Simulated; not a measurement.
## CdS: the effect of functional

The system is CdS.

```
CELL_PARAMETERS angstrom
0.00000 2.73477 2.73477
2.73477 0.00000 2.73477
2.73477 2.73477 0.00000
ATOMIC_POSITIONS crystal
Cd 0.00000 0.00000 0.00000
S 0.50000 0.50000 0.50000
```

Measurements of this composition are mostly on another form, of space group No. 186.

The cell isn't the ideal one: volume scaled by 0.98.

Alike in all runs:

```yaml
Program: an electronic-structure code
Task: single point
Potentials_or_basis: all-electron LAPW, scalar-relativistic
Basis_error_allowed: 0.001 eV/atom
k_mesh: 8 × 8 × 8
Occupations: fermi-dirac, width 0.05 eV
Spin: no spin polarisation
```

| functional | cutoff | gap on the mesh (eV) | pressure (GPa) |
| --- | --- | --- | --- |
| LDA | 208 eV (chosen from the basis error) | ? | ? |
| PBEsol | 208 eV (chosen from the basis error) | 0.14 | -3.0 |
| r2SCAN | 207 eV (chosen from the basis error) | 0.76 | -0.7 |

**Question.** What does the run with functional LDA give?

**Answer.** gap on the mesh none; pressure -5.6 GPa.

A k mesh can miss the band edges.

A gap of «none» marks a metal or a gap under the smearing width.

Runs at the PBE level aren't shown here.

Wall time of the runs with 2 atoms in the input: PBEsol single point, 3.1 s; LDA single point, 3.3 s; r2SCAN single point, 4.2 s. They ran on one thread of Intel Xeon 6975P-C (Granite Rapids). Each time covers all that its run computed. The hosts were shared with other jobs. The program was a development build.
